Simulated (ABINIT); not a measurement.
Crystal: Mg3Si.

```
CELL_PARAMETERS angstrom
3.12725 0.00000 0.00000
0.00000 4.93519 0.00000
0.00000 0.00000 5.19634
ATOMIC_POSITIONS crystal
Si 0.50000 0.00000 0.16437
Mg 0.50000 0.50000 0.84138
Mg 0.00000 0.50000 0.32648
Mg 0.00000 0.00000 0.66778
```

The cell comes from a database or a generator and needn't be the stable form of this composition.

* Program: ABINIT 10.8.3 (patched build)
* Task: single point
* Functional: PBEsol
* Potentials or basis: PseudoDojo NC SR PBEsol v0.4.1 standard
* Cutoff: 1143 eV
* k mesh: 9 × 6 × 5
* Occupations: fermi-dirac, width 0.05 eV
* Spin: no spin polarisation

On this cell: pressure -1.1 GPa; largest force 0.032 eV/Å; band gap on the k mesh none (metal or under the smearing width).

The same run follows on a disturbed copy (atoms moved at random, drawn with an rms of 0.05 Å):

```
CELL_PARAMETERS angstrom
3.12725 0.00000 0.00000
0.00000 4.93519 0.00000
0.00000 0.00000 5.19634
ATOMIC_POSITIONS crystal
Si 0.50357 0.99138 0.15654
Mg 0.50067 0.50249 0.82933
Mg 0.99832 0.50377 0.32657
Mg 0.00660 0.99714 0.67455
```

**Question.** What does the disturbed cell give?

**Answer.** The energy (extrapolated to zero smearing) moves by +3.5 meV/atom; pressure -1.0 GPa; largest force 0.257 eV/Å; band gap on the k mesh none (metal or under the smearing width).

Forces on the atoms (eV/Å):
```
Si  -0.003  0.093  0.074
Mg   0.016 -0.114  0.230
Mg   0.012 -0.102 -0.204
Mg  -0.024  0.123 -0.100
```

Stress tensor (GPa, compression positive):
```
-1.27 -0.01  0.05
-0.01 -1.22  0.07
 0.05  0.07 -0.50
```

Time and hardware: of two timed runs behind this (PBEsol single point; inputs of 4 atoms), the shorter took 64 s of wall time and the longer 2.4 min, on 4 MPI ranks of Arm Neoverse V1. Launch command: `mpirun --bind-to none -np 4 abinit run.abi > log 2>&1`. The hosts were shared, so the times are rough.
